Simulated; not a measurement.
CsO: frozen-core PAW against all-electron methods

```yaml
crystal:
  lattice:
    - [-2.16100, 3.21500, 3.75850]
    - [2.16100, -3.21500, 3.75850]
    - [2.16100, 3.21500, -3.75850]
  atoms:
    - { symbol: Cs, position: [0.25000, 0.25000, 0.00000] }
    - { symbol: Cs, position: [0.75000, 0.75000, 0.00000] }
    - { symbol: O, position: [0.62000, 0.00000, 0.62000] }
    - { symbol: O, position: [0.38000, 0.00000, 0.38000] }
```

Atom numbers follow the list: Cs1, Cs2, O3, O4.

The conventional cell has a = 4.322 Å, b = 6.430 Å, c = 7.517 Å, α = 90.00°, β = 90.00°, γ = 90.00°. Cs (atom 1) is surrounded by 6 O at 2.97 to 3.08 Å. O (atom 3) is surrounded by 1 O at 1.54 Å.

The cell is COD entry 9008991, as deposited and not checked against the literature; nothing was relaxed.

No spin–orbit coupling, which matters for the heavy atoms here.

All numbers are computed: DFT, PBE, PAW with the program's default frozen-core files, scalar-relativistic; DFT, PBE, all-electron PAW with datasets made for the crystal, scalar-relativistic; DFT, PBE, all-electron LAPW, scalar-relativistic.

For PAW: a Γ-centred 8×8×8 k mesh, Fermi–Dirac smearing of 0.01 eV, cutoff 420 eV, no spin polarisation. The crystal-made all-electron datasets (AE datasets) take a cutoff of 600 eV at this cell. LAPW targets a basis error of 0.5 meV/atom. The runs share mesh, smearing and spin set-up. Plane-wave (PAW) pressures include the program's estimate of the Pulay term.

Stress and pressure are positive in compression.

Levels count from the top of the valence band.

```json
{"quantity": "pressure (GPa)", "PAW": "0.61", "AE datasets": "0.61", "LAPW": "0.61"}
{"quantity": "stress xx (GPa)", "PAW": "0.91", "AE datasets": "0.91", "LAPW": "0.91"}
{"quantity": "stress yy (GPa)", "PAW": "-0.14", "AE datasets": "-0.14", "LAPW": "-0.14"}
{"quantity": "stress zz (GPa)", "PAW": "1.07", "AE datasets": "1.07", "LAPW": "1.07"}
{"quantity": "force on Cs1, z (eV/Å)", "PAW": "0.130", "AE datasets": "0.128", "LAPW": "0.128"}
{"quantity": "force on O3, y (eV/Å)", "PAW": "-0.656", "AE datasets": "-0.654", "LAPW": "-0.656"}
{"quantity": "band gap (eV)", "PAW": "1.802", "AE datasets": "1.806", "LAPW": "1.804"}
{"quantity": "highest filled level at F2 (eV)", "PAW": "-0.593", "AE datasets": "-0.592", "LAPW": "-0.592"}
{"quantity": "lowest empty level at F2 (eV)", "PAW": "2.840", "AE datasets": "2.841", "LAPW": "2.841"}
{"quantity": "highest filled level at X (eV)", "PAW": "-0.431", "AE datasets": "-0.431", "LAPW": "-0.431"}
{"quantity": "lowest empty level at X (eV)", "PAW": "2.207", "AE datasets": "2.208", "LAPW": "2.208"}
```

PAW's pressure differs from the LAPW value by about 0.01 GPa or less.

Run times: 3 timed runs behind this (inputs of 4 atoms) took 48 s to 13 min of wall time each, on one thread of Arm Neoverse V1. Launch command: `dft run input.yaml --threads 1 --pin off --max-ram 4096MiB --backend cpu --events-out ev --progress --plain --runs-dir out`. The hosts were shared, so the times are rough. The program was a development build.
